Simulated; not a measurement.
The cell is RbAu (Pm-3m) from a database of computed structures; cell and atoms were relaxed with r2SCAN. Space group Pm-3m (No. 221), cubic; a = 4.100 Å in the conventional setting, 34.45 Å³ an atom. Around Rb lie 8 Au at 3.55 Å; around Au lie 8 Rb at 3.55 Å.

4 runs of the program on this cell differ in the functional (and in the settings that go with it). Levels are in eV from each run's valence top; v1 is the last filled band, c1 the first empty one.

Run A, mean stress +0.3 GPa (compression positive):
```tsv
point	v5	v3	v1	c1	c2	c3
Γ	-3.62	-3.10	-3.10	5.42	5.42	7.15
X	-3.34	-3.17	-1.81	0.80	5.37	5.69
M	-3.54	-3.29	-1.49	3.20	3.20	5.43
```

Run B, mean stress +1.2 GPa (compression positive):
```tsv
point	v5	v3	v1	c1	c2	c3
Γ	-4.21	-3.68	-3.68	5.03	5.03	6.83
X	-3.87	-3.75	-2.03	0.34	5.00	5.33
M	-4.13	-3.87	-1.67	2.80	2.80	4.97
```

Run C, mean stress -2.3 GPa (compression positive):
```tsv
point	v5	v3	v1	c1	c2	c3
Γ	-2.99	-2.48	-2.48	4.62	4.62	6.29
X	-2.79	-2.54	-1.55	0.14	4.57	4.86
M	-2.93	-2.66	-1.31	2.56	2.56	4.53
```

Run D, mean stress +1.2 GPa (compression positive):
```tsv
point	v5	v3	v1	c1	c2	c3
Γ	-4.33	-3.79	-3.79	5.68	5.68	7.49
X	-3.99	-3.86	-2.11	0.93	5.64	5.98
M	-4.24	-3.98	-1.74	3.43	3.43	5.62
```

Question: Match the runs to LDA, r2SCANh, HSE06, PBE0.

Answer: A is r2SCANh, B is HSE06, C is LDA, D is PBE0. In order of the gap: LDA 0.14, HSE06 0.34, r2SCANh 0.80, PBE0 0.93 eV.

(Simulation; spin polarisation is off.)

Spin-orbit coupling is left out, which matters wherever the heavy atoms make up the band edges.

The stress of a hybrid is loosely converged in these runs.

The meshes of the hybrids are coarse, so their gaps aren't converged to the digits shown.

Wall-clock times with 2 atoms in the input: LDA single point, 0.93 s; PBE band structure, 1.2 s; PBE relaxation, 3.1 s; r2SCAN relaxation, 7.8 s; PBE0 single point, 21 s; HSE06 single point, 22 s; r2SCANh single point, 23 s. They ran on 2 threads of Intel Xeon Platinum 8488C (Sapphire Rapids). The times give a sense of scale, and aren't a controlled comparison. The hosts were shared, and the program was a development build.
